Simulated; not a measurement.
A sound run on Ti (Im-3m), total moment held at 0.47 μB (DFT, r2SCAN, all-electron LAPW, scalar-relativistic):

```yaml
crystal:
  lattice:
    - [-1.641, 1.641, 1.641]
    - [1.641, -1.641, 1.641]
    - [1.641, 1.641, -1.641]
  atoms:
    - { symbol: Ti, position: [0.0, 0.0, 0.0], spin: 0.47 }
magnetization:
  spin_polarized: true
  initial_magnetization: 0.47
  spin_locking: { lock_magnetization: hard }
kpoints:
  mp_grid: { grid: [16, 16, 16] }
scf:
  occupations: { method: fermi_dirac, width: 0.05 }
  lower_state_search: "off"
hamiltonian:
  xc: r2scan
  pseudopotentials: { kind: all_electron, lapw: { basis_error: 0.0005 } }
output:
  forces: true
  stress: true
  eigenvalues: false
```

It converged in 11 iterations. Site moments (μB): Ti 0.40. Cell moment 0.47 μB. Pressure -2.22 GPa.

The input is then changed, output keys apart:

```diff
-    - { symbol: Ti, position: [0.0, 0.0, 0.0], spin: 0.47 }
-magnetization:
-  spin_polarized: true
-  initial_magnetization: 0.47
-  spin_locking: { lock_magnetization: hard }
+    - { symbol: Ti, position: [0.0, 0.0, 0.0], spin: 2.0 }
+  max_iter: 60
```

How does the run end?

The program refused the input. The fault put in on purpose is a moment without spin polarisation; the log may name another complaint first.
```
Error: inconsistent input (magnetization.spin_polarized): false but per-atom `spin:`, `per_species`, `initial_magnetization`, `magnetic_field`, or `spin_locking` is set
```
